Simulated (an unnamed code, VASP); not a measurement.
## Cu3SbS4 in VASP and in the unnamed code

File INCAR:

```
PREC = Accurate
ENCUT = 600
EDIFF = 1E-6
ISMEAR = -1
SIGMA = 0.05
LREAL = F
LASPH = T
NELM = 60
ALGO = Normal
ISIF = 3
LWAVE = F
LCHARG = F
GGA = PS
IBRION = 2
NSW = 60
EDIFFG = -0.005
```

File KPOINTS:

```
Automatic mesh
0
Gamma
  5 5 5
```

File POSCAR:

```
Cu3SbS4
1.0
   -2.6955500000      2.6955500000      5.3816500000
    2.6955500000     -2.6955500000      5.3816500000
    2.6955500000      2.6955500000     -5.3816500000
Sb Cu S
1 3 4
Direct
    0.0000000000      0.0000000000      0.0000000000
    0.5000000000      0.5000000000      0.0000000000
    0.7500000000      0.2500000000      0.5000000000
    0.2500000000      0.7500000000      0.5000000000
    0.8746900000      0.3831500000      0.0000000000
    0.1253100000      0.1253100000      0.5084600000
    0.3831500000      0.8746900000      0.0000000000
    0.6168500000      0.6168500000      0.4915400000
```

input.yaml

```yaml
crystal:
  lattice:
    - [-2.69555, 2.69555, 5.38165]
    - [2.69555, -2.69555, 5.38165]
    - [2.69555, 2.69555, -5.38165]
  atoms:
    - { symbol: Sb, position: [0.0, 0.0, 0.0] }
    - { symbol: Cu, position: [0.5, 0.5, 0.0] }
    - { symbol: Cu, position: [0.75, 0.25, 0.5] }
    - { symbol: Cu, position: [0.25, 0.75, 0.5] }
    - { symbol: S, position: [0.87469, 0.38315, 0.0] }
    - { symbol: S, position: [0.12531, 0.12531, 0.50846] }
    - { symbol: S, position: [0.38315, 0.87469, 0.0] }
    - { symbol: S, position: [0.61685, 0.61685, 0.49154] }
hamiltonian:
  xc: pbesol
  pseudopotentials: { kind: paw }
kpoints:
  mp_grid: { grid: [5, 5, 5] }
scf:
  occupations: { method: fermi_dirac, width: 0.05 }
output:
  forces: true
  stress: true
  eigenvalues: true
relax:
  f_tol: 0.01
  max_steps: 40
  cell: { stress_tol: 0.05 }
```

Alike in both runs: task relaxation of cell and atoms; functional PBEsol; k mesh 5 × 5 × 5; occupations fermi-dirac, width 0.05 eV; no spin polarisation.

|  | VASP | unnamed code |
| --- | --- | --- |
| version | VASP 6.6.1 | unnamed code |
| potentials or method | VASP PAW PBE potentials, release 64 (Sb, Cu, S) | unnamed-code PAW |
| plane-wave cutoff (eV) | 600 | 420 |
| valence electrons in the cell | 62 | 96 |

The unnamed code gave:

```
gap on the k mesh at the Fermi level, each at its own relaxed structure (eV) : none
relaxed volume (Å³/atom)                                                     : 18.96
relaxed cell length with the largest relative difference (Å)                 : 6.524
energy change over the relaxation (meV/atom)                                 : -26
```

Question: Estimate VASP's values.

Answer: gap on the k mesh at the Fermi level, each at its own relaxed structure (eV): none; relaxed volume (Å³/atom): 19.03; relaxed cell length with the largest relative difference (Å): 6.534; energy change over the relaxation (meV/atom): -24.

A gap of «none» marks a metal or a gap that the smearing closes. The two sets of potentials don't hold the same shells in valence.

Caveats: the run has no spin polarisation; the PAW data sets were made with another functional, which shifts forces and pressure a little (VASP); the plane-wave basis is chosen anew once the cell has moved, so the energies of steps on either side of that aren't comparable (unnamed code); the PAW data sets come from PBE, with cores solved anew for the run's functional, which leaves a small shift of forces and pressure (unnamed code). The runs have no spin-orbit coupling, so splittings on Sb are missing. With open d or f shells a metallic result of PBEsol can be an artefact of self-interaction; +U or a hybrid may open a gap.

Cost of the runs:

|  | VASP | unnamed code |
| --- | --- | --- |
| wall time | not given | 33 s |
| run on | 1 core | 4 threads |
| processor | AMD EPYC 9R45 (Zen 5) | Arm Neoverse V2 |
| launch command | `mpirun -np 1 vasp_std > vasp.out` | `dft run input.yaml --threads 4 --pin off --max-ram 11264MiB --backend cpu --events-out ev --progress --plain --runs-dir out` |

Each run was timed once on a shared host, so it is rough. The unnamed code's time covers its whole relaxation, of 6 steps. The unnamed code was a development build.
